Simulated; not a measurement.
Crystal: SnSe.

```
CELL_PARAMETERS angstrom
0.00000 3.01000 3.01000
3.01000 0.00000 3.01000
3.01000 3.01000 0.00000
ATOMIC_POSITIONS crystal
Sn 0.00000 0.00000 0.00000
Se 0.50000 0.50000 0.50000
```

Measurements of this composition are mostly on another form, of space group No. 62.

```yaml
Program: an electronic-structure code
Task: single point
Functional: PBE
Potentials_or_basis: built-in PAW
Cutoff: "420 eV (not typed: the program's choice for these potentials)"
k_mesh: 8 × 8 × 8
Occupations: fermi-dirac, width 0.05 eV
Spin: no spin polarisation
```

On this cell: pressure 0.9 GPa; largest force zero by symmetry; band gap on the k mesh 0.58 eV, direct.

The same run follows on a disturbed copy (atoms moved at random, drawn with an rms of 0.05 Å):

```
Sn Se
1.0
     0.00000    3.01000    3.01000
     3.01000    0.00000    3.01000
     3.01000    3.01000    0.00000
Sn Se
1 1
Direct
  0.98160 0.00231 0.00640
  0.49638 0.50511 0.50362
```

Q: What does the disturbed cell give?

A: The energy moves by +0.1 meV/atom; pressure 1.0 GPa; largest force 0.008 eV/Å; band gap on the k mesh 0.57 eV, direct.

Forces in eV/Å, atoms in the order of the input:
```
Sn   0.000  0.004  0.007
Se   0.000 -0.004 -0.007
```

Caveats: spin-orbit coupling is left out, which moves the levels of the heavy elements.

A k mesh can miss the band edges.

Of two timed runs behind this (PBE single point; inputs of 2 atoms), the shorter took 2.3 s of wall time and the longer 17 s, on one thread of Intel Xeon at 2.3 GHz. Launch command: `dft run input.yaml --threads 1 --pin off --max-ram 3584MiB --backend cpu --events-out ev --progress --plain --runs-dir out`. The hosts were shared, and the program was a development build.
